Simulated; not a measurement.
**NaRhO2: reading a single point**

```xyz
4
Lattice="3.1305 0.0000 0.0000 -1.5652 2.7111 0.0000 0.0000 -1.8074 5.2316" Properties=species:S:1:pos:R:3 pbc="T T T"
Na    0.0000    0.0000    0.0000
O     0.0000    0.0000    3.6726
O     1.5652    0.9037    1.5590
Rh    0.0000    1.8074    2.6158
```

Single point with PBE, no spin polarisation. Cutoff 420 eV, PAW datasets, 10×10×10 Γ-centred k mesh, fermi-dirac filling (width 0.1 eV).

Q: Where is the largest force?

A: The largest is on O2 (and as large on other atoms): 0.29 eV/Å, components (0.00, 0.00, -0.29). It makes 60° with the line to a nearest neighbour, Rh4 at 2.09 Å.

Q: Describe some of the short contacts.

A: O–Rh at 2.09 Å: least valence density 0.63 e/Å³ and ELF 0.15 there. Na–O at 2.39 Å: least valence density 0.12 e/Å³ and ELF 0.02 there, a closed-shell (ionic or weak) contact. Both are smooth PAW fields, read partly inside the augmentation spheres.

Q: How is the charge shared?

A: Bader charges in e: Na +0.86, Rh +1.18, O -1.02. In the mean Rh gives up most and O takes most.

Q: What is the character of the valence top and the conduction bottom?

A: Within 0.7 eV of the edges, the states project mainly on Rh d (76 %) and O p (22 %) below the gap and on Rh d (59 %) and O p (29 %) above it.

Q: Is it stable against the elements?

A: -1.12 eV an atom against the elements' usual phases (free molecules for gases, crystals otherwise, with no correction for O₂ or N₂), so it is bound against them; other compounds may still compete. Relaxing would lower it.

Q: What does the stress say?

A: The pressure is -0.2 GPa (compression positive), so with the atoms held at these fractions the cell is close to zero pressure. The principal stresses -2.0, 0.7, 0.7 GPa differ, so its shape would change too.

Q: Is there a gap, and of what kind?

A: The gap is 1.26 eV, indirect (the least direct gap found is 1.37 eV). A semilocal functional usually gives too small a gap.

Origin: a database entry at a rescaled volume.

Time and hardware: the run behind this (4 atoms in its input) took 27 s (wall time) on one thread (processor not recorded). The program was a development build.
